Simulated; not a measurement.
ScO2H (Cmc2_1) from a database structure, relaxed with r2SCAN+rVV10. Space group Cmc2_1 (No. 36), orthorhombic; a = 3.242 Å, b = 12.870 Å, c = 4.021 Å in the conventional setting, 10.49 Å³ an atom. Sc has 6 O at 2.07–2.15 Å; H has 1 O at 0.99 Å; O has 4 Sc at 2.07–2.15 Å; O has 1 H at 0.99 Å and 2 Sc at 2.12 Å.

```
Sc H O
1.0
     1.62124   -6.43510    0.00000
     1.62124    6.43510    0.00000
     0.00000    0.00000    4.02069
Sc H O
2 2 4
Direct
  0.32418 0.67582 0.74883
  0.67582 0.32418 0.24883
  0.98397 0.01603 0.56837
  0.01603 0.98397 0.06837
  0.71489 0.28511 0.74812
  0.28511 0.71489 0.24812
  0.93037 0.06963 0.74527
  0.06963 0.93037 0.24527
```

4 runs of the program on this cell differ in the functional (and in the settings that go with it). Levels are in eV from each run's valence top; v1 is the last filled band, c1 the first empty one.

Run A, mean stress +0.5 GPa (compression positive):

| point | v4 | v3 | v2 | v1 | c1 | c2 |
| --- | --- | --- | --- | --- | --- | --- |
| Γ | -1.04 | -0.70 | -0.18 | 0.00 | 6.52 | 6.80 |
| Y | -1.39 | -1.15 | -0.08 | 0.00 | 6.32 | 6.80 |
| C₀ | -1.43 | -1.06 | -0.80 | -0.77 | 6.62 | 7.00 |
| Z | -0.98 | -0.98 | -0.94 | -0.94 | 6.63 | 6.63 |
| A₀ | -1.44 | -1.44 | -1.01 | -1.01 | 7.14 | 7.14 |
| T | -1.02 | -1.02 | -0.50 | -0.50 | 6.57 | 6.57 |

Run B, mean stress +4.1 GPa (compression positive):

| point | v4 | v3 | v2 | v1 | c1 | c2 |
| --- | --- | --- | --- | --- | --- | --- |
| Γ | -0.86 | -0.63 | -0.17 | 0.00 | 4.66 | 4.83 |
| Y | -1.20 | -1.05 | -0.07 | 0.00 | 4.51 | 4.82 |
| C₀ | -1.31 | -0.94 | -0.72 | -0.71 | 4.76 | 5.11 |
| Z | -0.86 | -0.86 | -0.86 | -0.86 | 4.72 | 4.72 |
| A₀ | -1.33 | -1.33 | -0.90 | -0.90 | 5.21 | 5.21 |
| T | -0.90 | -0.90 | -0.44 | -0.44 | 4.66 | 4.66 |

Run C, mean stress +0.4 GPa (compression positive):

| point | v4 | v3 | v2 | v1 | c1 | c2 |
| --- | --- | --- | --- | --- | --- | --- |
| Γ | -1.04 | -0.70 | -0.17 | 0.00 | 7.29 | 7.56 |
| Y | -1.39 | -1.17 | -0.08 | 0.00 | 7.08 | 7.57 |
| C₀ | -1.44 | -1.07 | -0.81 | -0.77 | 7.39 | 7.77 |
| Z | -0.99 | -0.99 | -0.95 | -0.95 | 7.40 | 7.40 |
| A₀ | -1.45 | -1.45 | -1.02 | -1.02 | 7.92 | 7.92 |
| T | -1.02 | -1.02 | -0.51 | -0.51 | 7.34 | 7.34 |

Run D, mean stress +0.9 GPa (compression positive):

| point | v4 | v3 | v2 | v1 | c1 | c2 |
| --- | --- | --- | --- | --- | --- | --- |
| Γ | -0.92 | -0.66 | -0.19 | 0.00 | 5.18 | 5.38 |
| Y | -1.27 | -1.08 | -0.09 | 0.00 | 5.01 | 5.37 |
| C₀ | -1.33 | -0.98 | -0.75 | -0.73 | 5.29 | 5.64 |
| Z | -0.90 | -0.90 | -0.89 | -0.89 | 5.25 | 5.25 |
| A₀ | -1.36 | -1.36 | -0.93 | -0.93 | 5.72 | 5.72 |
| T | -0.94 | -0.94 | -0.47 | -0.47 | 5.19 | 5.19 |

Problem. Match the runs to PBE, r2SCAN, HSE06, PBE0.

Solution. A is HSE06, B is PBE, C is PBE0, D is r2SCAN. In order of the gap: PBE 4.51, r2SCAN 5.01, HSE06 6.32, PBE0 7.08 eV.

(Simulation; spin polarisation is off.)

The program warns that its thresholds are loose for a hybrid's stress.

The meshes of the hybrids are coarse, so their gaps aren't converged to the digits shown.

Time and hardware: 6 timed runs behind this (inputs of 8 atoms) took 3.8 s to 1.8 min of wall time each (median 33 s), on 4 threads of AMD EPYC 9R45 (Zen 5). For example: PBE band structure, 3.8 s; r2SCAN single point, 6.5 s; r2SCAN+rVV10 relaxation, 46 s; HSE06 single point, 98 s; PBE0 single point, 1.8 min. Launch command: `dft run input.yaml --threads 4 --pin off --max-ram 5529MiB --backend cpu --events-out ev --progress --plain --runs-dir out`. Each time covers all that its run computed. The hosts were shared, and the program was a development build.
